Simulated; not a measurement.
The following input was run with an electronic-structure code.

```yaml
crystal:
  lattice:
    - [4.0549574798, 0.0, 0.0]
    - [0.0, 4.0549574798, 0.0]
    - [0.0, 0.0, 4.0549574798]
  atoms:
    - { symbol: Sr, position: [0.5, 0.5, 0.5] }
    - { symbol: Nb, position: [0.0, 0.0, 0.0] }
    - { symbol: O, position: [0.0, 0.5, 0.0] }
    - { symbol: O, position: [0.0, 0.0, 0.5] }
    - { symbol: O, position: [0.5, 0.0, 0.0] }
basis:
  ecutwfc: 420
kpoints:
  mp_grid: { grid: [10, 10, 10] }
hamiltonian:
  xc: pbesol
scf:
  occupations: { method: gaussian, width: 0.1 }
output:
  forces: true
  stress: true
  eigenvalues: true
```

Run as
```bash
dft run input.yaml --threads 1 --pin off --max-ram 1331MiB --backend cpu --events-out ev --progress --plain --runs-dir out
```

The calculation used DFT PBEsol, scalar-relativistic, plane waves, PAW.

Abridged output (iterations and final results):

```
SCF iter   1: F=—  HF=-9677.163150 eV  |F-HF|=—  |Δ(HF+E_count)|=         —  Δρ=1.64e-2  dr2=1.48e-1  ethr=1.77e-3  ⟨swp⟩=6.9  Hψ=7618  notcnv=0
SCF iter   2: F=—  HF=-9677.126589 eV  |F-HF|=—  |Δ(HF+E_count)|=   3.66e-2  Δρ=2.70e-3  dr2=4.75e-3  ethr=3.61e-4  ⟨swp⟩=2.0  Hψ=2634  notcnv=0  defer=55
SCF iter   3: F=—  HF=-9677.125926 eV  |F-HF|=—  |Δ(HF+E_count)|=   6.63e-4  Δρ=1.52e-3  dr2=2.07e-3  ethr=1.16e-5  ⟨swp⟩=2.1  Hψ=1832  notcnv=0  defer=55
SCF iter   4: F=—  HF=-9677.125502 eV  |F-HF|=—  |Δ(HF+E_count)|=   4.23e-4  Δρ=5.61e-4  dr2=3.05e-4  ethr=5.05e-6  ⟨swp⟩=2.3  Hψ=1823  notcnv=0  defer=55
SCF iter   5: F=—  HF=-9677.125436 eV  |F-HF|=—  |Δ(HF+E_count)|=   6.68e-5  Δρ=1.11e-4  dr2=2.04e-5  ethr=7.44e-7  ⟨swp⟩=2.2  Hψ=1923  notcnv=0  defer=55
SCF iter   6: F=—  HF=-9677.125494 eV  |F-HF|=—  |Δ(HF+E_count)|=   5.88e-5  Δρ=2.19e-5  dr2=5.16e-7  ethr=4.97e-8  ⟨swp⟩=2.6  Hψ=2418  notcnv=0  defer=56
SCF iter   7: F=-9677.125494 eV  HF=-9677.125494 eV  |F-HF|=2.86e-10  |Δ(HF+E_count)|=   1.29e-8  Δρ=4.49e-6  dr2=9.80e-9  ethr=2.44e-10  ⟨swp⟩=9.7  Hψ=7186  notcnv=0
SCF 1 converged in 7 iterations: F = -9677.125494 eV  dr2 = 9.80e-9
SCF converged after 7 iterations
Free energy (F): -9677.125494 eV
Harris-Foulkes:  -9677.125494 eV  (|F-HF|=2.86e-10)
Internal energy: -9677.115971 eV  (E = F + TS)
E sigma→0 (E₀):  -9677.120733 eV
Entropy (-TS):   -0.009524 eV (-1.905 meV/atom)
Fermi energy:    13.120835 eV
--- Per-component energies (eV) ---
  E_band       = -176.344514
  E_kinetic    = 1164.318121
  E_local      = -2463.275864  (includes V_loc(G=0)·N_el)
  E_nonlocal   = 465.807687
  E_hartree    = 784.394610
  E_xc         = -566.043832
  E_vxc        = -656.316893  (∫ρ·V_xc dr)
  E_paw        = -6117.820182  (= ΣΔE_a)
  E_vpaw       = -255.675643  (= ΣTr[D̂ρ^β])
  E_aug_tail   = 0.007348  (compensation charges beyond the density's cutoff)
  E_ewald      = -2944.932779
  E_core_change = 0.428920  (= ΣΔE_core)
  E_smearing   = -0.009524  (= −TS)
--- Forces (eV/Å), atoms counted from 1 ---
  atom   1  Sr     0.00000000     0.00000000     0.00000000
  atom   2  Nb     0.00000000     0.00000000     0.00000000
  atom   3  O      0.00000000     0.00000000     0.00000000
  atom   4  O      0.00000000     0.00000000     0.00000000
  atom   5  O      0.00000000     0.00000000     0.00000000
--- Stress (GPa, compression-positive) ---
       -4.875754       0.000000       0.000000
        0.000000      -4.875754       0.000000
        0.000000       0.000000      -4.875754
  P = ⅓ Tr σ = -4.8758 GPa (-48.758 kbar)
--- Band table (eV; the first three rows and the last of 56) ---
  k-point 0: bands = ["-43.4156", "-23.1813", "-19.6418", "-19.6418", "-19.6418", "-7.2656", "-6.7219", "-6.7219", "-5.1738", "-5.1738", "-5.1738", "7.4542", "7.4542", "7.4542", "8.5095", "8.5095", "8.5095", "9.1698", "9.1698", "9.1698", "11.9533", "11.9533", "11.9533", "14.6846", "14.8534", "14.8534"]
  k-point 1: bands = ["-43.4154", "-23.1804", "-19.6556", "-19.6413", "-19.6413", "-7.2642", "-6.7193", "-6.6832", "-5.1714", "-5.1714", "-5.1237", "7.2964", "7.4327", "7.4327", "8.3778", "8.3778", "8.4350", "8.8267", "9.1231", "9.1231", "11.9779", "12.2286", "12.2286", "14.9003", "15.0045", "15.0111"]
  k-point 2: bands = ["-43.4149", "-23.1779", "-19.6913", "-19.6400", "-19.6400", "-7.3063", "-6.7123", "-6.5178", "-5.1652", "-5.1652", "-5.0026", "6.8090", "7.3781", "7.3781", "8.0658", "8.0658", "8.1646", "8.2516", "9.0511", "9.0511", "12.0443", "12.8870", "12.8870", "15.3258", "15.4211", "15.5511"]
  k-point 55: bands = ["-43.4096", "-23.1453", "-19.7770", "-19.7770", "-19.7770", "-5.8558", "-5.8558", "-5.8558", "-5.3658", "-5.3658", "-5.3658", "5.1170", "5.1170", "5.4902", "5.8540", "5.8540", "5.8540", "9.5923", "9.5923", "9.5923", "15.7793", "15.7793", "15.7793", "16.0949", "16.0949", "16.0949"]
```

The calculation finished and met its thresholds.

Spin polarisation was left out, and a magnetic state may lie lower.

The PBEsol single point behind this (5 atoms in its input) took 9.7 s of wall time on one thread (processor not recorded). The program was a development build.
